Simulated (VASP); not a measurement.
# AlP: forms and broadenings of the independent-particle spectrum

AlP, F-43m (no. 216), 2 atoms in the cell. PBE, independent-particle dielectric function; PAW potentials P, Al (PBE set).

## Input

INCAR.step1:
```
SYSTEM = AlP
PREC     = Accurate       ! precision mode
ENCUT    = 300            ! plane-wave cutoff, eV
ISMEAR   = 0              ! smearing method
SIGMA    = 0.02           ! smearing width, eV
EDIFF    = 1E-8           ! SCF threshold, eV
LASPH    = .True.         ! aspherical terms in the spheres
KPAR     = 4            
LWAVE    = .False.        ! write WAVECAR
LCHARG   = .False.        ! write CHGCAR
LEPSILON = .True.         ! dielectric tensor by DFPT
```

INCAR.step2, as INCAR.step1 but for:
```
- LWAVE = .False.
- LEPSILON = .True.
+ LWAVE = .True.
+ NBANDS = 36
```

INCAR.step3, as INCAR.step2 but for:
```
- EDIFF = 1E-8
- LWAVE = .True.
+ EDIFF = 1E-7
+ LWAVE = .False.
+ LOPTICS = .True.
+ NEDOS = 2000
+ CSHIFT = 0.1
+ ALGO = None
+ NELM = 1
+ ISTART = 1
```

INCAR.step4, as INCAR.step3 but for:
```
+ LNABLA = .True.
```

INCAR.step5, as INCAR.step4 but for:
```
- LNABLA = .True.
+ LPEAD = .True.
+ IPEAD = 1
```

INCAR.step6, as INCAR.step5 but for:
```
- IPEAD = 1
+ IPEAD = 3
```

INCAR.step7 changes the same tag again: IPEAD = 4.

INCAR.step8, as INCAR.step7 but for:
```
- CSHIFT = 0.1
- LPEAD = .True.
- IPEAD = 4
+ CSHIFT = 0.2
```

INCAR.step9, as INCAR.step8 but for:
```
- CSHIFT = 0.2
+ CSHIFT = 0.03
```

INCAR.step10 changes the same tag again: CSHIFT = 0.05.

INCAR.step11, as INCAR.step10 but for:
```
- ISMEAR = 0
- CSHIFT = 0.05
+ ISMEAR = -5
+ CSHIFT = 0.1
```

INCAR.step12, as INCAR.step11 but for:
```
- ISMEAR = -5
- SIGMA = 0.02
+ ISMEAR = 0
+ SIGMA = 0.2
```

INCAR.step13, as INCAR.step12 but for:
```
- SIGMA = 0.2
+ SIGMA = 0.02
+ OMEGAMAX = 12
```

INCAR.step14, as INCAR.step13 but for:
```
- OMEGAMAX = 12
+ OMEGAMAX = 60
```

KPOINTS:
```
k-points
0
Gamma
  12 12 12
```

POSCAR:
```
AlP
1.0
    0.0000000000      2.7255000000      2.7255000000
    2.7255000000      0.0000000000      2.7255000000
    2.7255000000      2.7255000000      0.0000000000
P Al
1 1
Direct
    0.7500000000      0.7500000000      0.7500000000
    0.0000000000      0.0000000000      0.0000000000
```

Commands (each step's output is kept before the next begins):
```
cat potpaw_PBE.64/P/POTCAR potpaw_PBE.64/Al/POTCAR > POTCAR
cp INCAR.step1 INCAR
mpirun -np 4 vasp_std > vasp.out
rm WAVECAR CHG
cp INCAR.step2 INCAR
mpirun -np 4 vasp_std > vasp.out
cp INCAR.step3 INCAR
mpirun -np 4 vasp_std > vasp.out
cp INCAR.step4 INCAR
mpirun -np 4 vasp_std > vasp.out
cp INCAR.step5 INCAR
mpirun -np 4 vasp_std > vasp.out
cp INCAR.step6 INCAR
mpirun -np 4 vasp_std > vasp.out
cp INCAR.step7 INCAR
mpirun -np 4 vasp_std > vasp.out
cp INCAR.step8 INCAR
mpirun -np 4 vasp_std > vasp.out
cp INCAR.step9 INCAR
mpirun -np 4 vasp_std > vasp.out
cp INCAR.step10 INCAR
mpirun -np 4 vasp_std > vasp.out
cp INCAR.step11 INCAR
mpirun -np 4 vasp_std > vasp.out
cp INCAR.step12 INCAR
mpirun -np 4 vasp_std > vasp.out
cp INCAR.step13 INCAR
mpirun -np 4 vasp_std > vasp.out
cp INCAR.step14 INCAR
mpirun -np 4 vasp_std > vasp.out
```

## Result

- Direct gap on the mesh (eV): 3.35
- Gap on the mesh (eV): 1.57
- Bands: 36

One ground state, settings moved in the last step alone:

| Settings | ε at zero frequency | Mean energy of the absorption, weighted by Im ε (eV) | Time (s) |
|---|---|---|---|
| longitudinal form, CSHIFT 0.1 | 8.74 | 5.56 | 2 |
| transversal form (LNABLA) | 10.18 | 5.63 | 2 |
| finite differences (LPEAD), order 1 | 8.44 | 5.68 | 3 |
| finite differences (LPEAD), order 3 | 8.72 | 5.57 | 4 |
| finite differences (LPEAD), order 4 | 8.73 | 5.56 | 4 |
| CSHIFT 0.2 | 8.73 | 5.57 | 2 |
| tetrahedron method | 8.58 | 5.66 | 2 |
| SIGMA 0.2 | 8.75 | 5.56 | 2 |
| OMEGAMAX 12, which cuts the spectrum short | 8.65 | 5.55 | 2 |
| OMEGAMAX 60 | 8.74 | 5.56 | 2 |

The mean energy covers the spectrum up to 12 eV.

On the same mesh, density-functional perturbation theory with local fields gives ε = 8.10.

VASP 6.6.1 took 89 s on 4 cores (Intel Xeon Platinum 8259CL @ 2.50GHz (Skylake/Cascade Lake)), a shared host.
